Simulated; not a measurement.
A first try at cell relaxations under several functionals of GaAs, space group Imm2, using the Python package of the program (0.2.0).

Typed at the interpreter:
```pycon
>>> import dft as az
>>> import numpy as np
>>> def edges_and_angles(cell):
...     cell = np.asarray(cell)
...     a, b, c = np.linalg.norm(cell, axis=1)
...     cosines = cell[1] @ cell[2] / (b * c), cell[0] @ cell[2] / (a * c), cell[0] @ cell[1] / (a * b)
...     return (a, b, c, *np.degrees(np.arccos(cosines)))
...
>>> cell = (
...     az.Lattice.of((-2.47805, 2.631704, 1.484833), (2.47805, -2.631704, 1.484833), (2.47805, 2.631704, -1.484833))
...     .atom("Ga", (0.602063, 0.102063, 0.5))
...     .atom("As", (0.952416, 0.952416, 0.0))
... )
>>> base = (
...     cell.calculation()
...     .scf(tolerance=1e-10)
...     .occupations("Fixed")
...     .kpoints(mesh=(8, 8, 8))
...     .relax(cell=True, force_tolerance=0.03)
... )
>>> levels = [("r2scan", "d4"), ("pbe", "d3bj"), ("rpbe", "none")]
>>> print("level            a       b       c    alpha   beta  gamma  V/atom  steps")
level            a       b       c    alpha   beta  gamma  V/atom  steps
>>> for name, dispersion in levels:
...     seen = []
...     run = base.functional(name, dispersion=dispersion).session().plan()
...     result = run.execute(on_event=lambda e: seen.append(e) if e["event"] == "relax_step" else None)
...     cell = result.lattice.cell_ang
...     label = name if dispersion == "none" else f"{name}+{dispersion}"
...     print("{:13s} {:7.4f} {:7.4f} {:7.4f} {:6.2f} {:6.2f} {:6.2f}".format(label, *edges_and_angles(cell)), f"{abs(np.linalg.det(cell)) / len(result.lattice.sites):7.3f} {len(seen):5d}")
...
DeckWarning: basis.ecutwfc = 500 eV, auto-derived from the records' recommended cutoffs: set by Ga (their level for a meta-GGA)
RunWarning: iter 1: σ=0 fill of 14 bands saw a band overlap (occupied 12.6357 eV > unoccupied 7.9978 eV) — on an unconverged iterate often a transient of an unconverged empty band; one that stands at the close is told there (band_overlap_at_count); if the run fails to converge, the spectrum is likely genuinely metallic at σ=0 — use a smearing of finite width or the tetrahedron method (which not [...]
RunWarning: the bands overlap at the fill by count (14 filled at each k-point of a channel): the highest filled level, 11.150183 eV at k-index 4, stands 2.9559 eV over the lowest empty one, 8.194277 eV at k-index 74, so that a fill of the lowest levels lies lower and no gap is reported. A metal, or a carrier in a host's bands, wants a smearing of finite width or the tetrahedron method [...]
r2scan+d4      4.0959  4.0959  4.0959  95.37  96.03 143.27  19.500    10
DeckWarning: basis.ecutwfc = 420 eV, auto-derived from the records' recommended cutoffs: set by Ga (normal level)
pbe+d3bj       4.0837  4.0837  4.0837  95.83  95.91 142.69  19.554    12
rpbe           4.2192  4.2192  4.2192  95.66  95.73 143.27  21.316    11
```

The session ran to its end, but the result can't be trusted. Why?

The fault: fixed occupations, though the bands overlap at this level of theory. Mended:

```diff
--- before
+++ after
@@
     .scf(tolerance=1e-10)
-    .occupations("Fixed")
+    .occupations("fermi_dirac", width=0.05)
     .kpoints(mesh=(8, 8, 8))
```

Typed at the interpreter:
```pycon
[earlier lines as before]
>>> base = (
...     cell.calculation()
...     .scf(tolerance=1e-10)
...     .occupations("fermi_dirac", width=0.05)
...     .kpoints(mesh=(8, 8, 8))
...     .relax(cell=True, force_tolerance=0.03)
... )
>>> levels = [("r2scan", "d4"), ("pbe", "d3bj"), ("rpbe", "none")]
>>> print("level            a       b       c    alpha   beta  gamma  V/atom  steps")
level            a       b       c    alpha   beta  gamma  V/atom  steps
>>> for name, dispersion in levels:
...     seen = []
...     run = base.functional(name, dispersion=dispersion).session().plan()
...     result = run.execute(on_event=lambda e: seen.append(e) if e["event"] == "relax_step" else None)
...     cell = result.lattice.cell_ang
...     label = name if dispersion == "none" else f"{name}+{dispersion}"
...     print("{:13s} {:7.4f} {:7.4f} {:7.4f} {:6.2f} {:6.2f} {:6.2f}".format(label, *edges_and_angles(cell)), f"{abs(np.linalg.det(cell)) / len(result.lattice.sites):7.3f} {len(seen):5d}")
...
DeckWarning: basis.ecutwfc = 500 eV, auto-derived from the records' recommended cutoffs: set by Ga (their level for a meta-GGA)
r2scan+d4      3.8432  3.8432  3.8432  97.53  98.70 135.86  18.316    13
DeckWarning: basis.ecutwfc = 420 eV, auto-derived from the records' recommended cutoffs: set by Ga (normal level)
pbe+d3bj       3.8537  3.8537  3.8537  98.83  97.19 136.17  18.382    10
rpbe           3.9456  3.9456  3.9456  98.98  97.27 135.83  19.825    10
```

What to keep in mind:
- Dispersion corrections can be off by several per cent in the lattices of metals, and by several GPa in the pressure at a fixed cell.
- For a metal this k-point mesh is coarse: on a finer one energies can move by several to tens of meV an atom and pressures by half a GPa or more, differences at one mesh by less.
- Edges and angles are those of the cell as typed, here a primitive one, not of the conventional cell.
- This cell is a computed structure, which may not be the phase found in nature.
- Warnings are shown shortened and without file and line.
- Finished in 5.1 min on 1 thread of Arm Neoverse V2, on a shared host, peak memory 0.6 GiB.
